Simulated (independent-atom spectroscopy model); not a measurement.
**Li₁₃Sn₅: electron backscattering and penetration**

Material: Li₁₃Sn₅, density 3.545 g/cm³ (from a DFT-relaxed cell). Simulated by single-scattering Monte Carlo in a thick homogeneous target (6000 tracks per energy, so values carry statistical noise): Dirac partial-wave elastic cross sections of free atoms and continuous slowing down by the Joy-Luo formula, without straggling or secondary electrons. Tracks are followed down to 3 % of the beam energy or 100 eV, whichever is larger.

Beam tilt 30° from the normal.

```csv
beam (keV),backscatter coefficient,mean exit energy / beam energy,depth holding 99 % of tracks (nm),median deposition depth (nm),radius holding 90 % of exits (nm)
3,0.37,0.71,140,39,69
7,0.39,0.72,490,140,270
10,0.40,0.73,860,250,470
```

Run: 0.47 s of CPU time on 1 thread of Intel(R) Xeon(R) Processor @ 2.60GHz (shared host), peak memory 0.87 GiB.
